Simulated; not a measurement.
Crystal: ScAs.

```
CELL_PARAMETERS angstrom
0.00000 2.73200 2.73200
2.73200 0.00000 2.73200
2.73200 2.73200 0.00000
ATOMIC_POSITIONS crystal
As 0.50000 0.50000 0.50000
Sc 0.00000 0.00000 0.00000
```

| Property | Result |
| --- | --- |
| Program | unnamed code |
| Task | relaxation of cell and atoms |
| Functional | BLYP |
| Potentials or basis | all-electron LAPW, scalar-relativistic |
| Basis error allowed | 0.001 eV/atom |
| k mesh | 8 × 8 × 8 |
| Occupations | fermi-dirac, width 0.05 eV |
| Spin | no spin polarisation |

At the start: volume 20.39 Å³/atom.

Problem. Where does the relaxation end?

Solution. Over 5 steps the energy falls by 16.3 meV/atom and the volume is 21.54 Å³/atom (+5.6 %); space group Fm-3m (No. 225, to 0.05 Å).

Step by step:
| step | energy change (eV) | largest force (eV/Å) | volume (Å³) |
| --- | --- | --- | --- |
| 1 | 0.0000 | 0.0000 | 40.78 |
| 2 | -0.0193 | 0.0000 | 44.67 |
| 3 | -0.0326 | 0.0000 | 43.21 |
| 4 | -0.0327 | 0.0000 | 43.07 |
| 5 | -0.0327 | 0.0000 | 43.07 |

Final structure:
```xyz
2
Lattice="0.0000 2.7823 2.7823 2.7823 0.0000 2.7823 2.7823 2.7823 0.0000" Properties=species:S:1:pos:R:3 pbc="T T T"
As    2.7823    2.7823    2.7823
Sc    0.0000    0.0000    0.0000
```

Time and hardware: the BLYP cell relaxation behind this (2 atoms in its input) took 23 s on one thread of Intel Xeon Platinum 8259CL (Skylake/Cascade Lake), with a peak memory of 0.34 GiB. Command: `dft run input.yaml --threads 1 --pin off --max-ram 3072MiB --backend cpu --events-out ev --progress --plain --runs-dir out`. The host was shared, and the program was a development build.
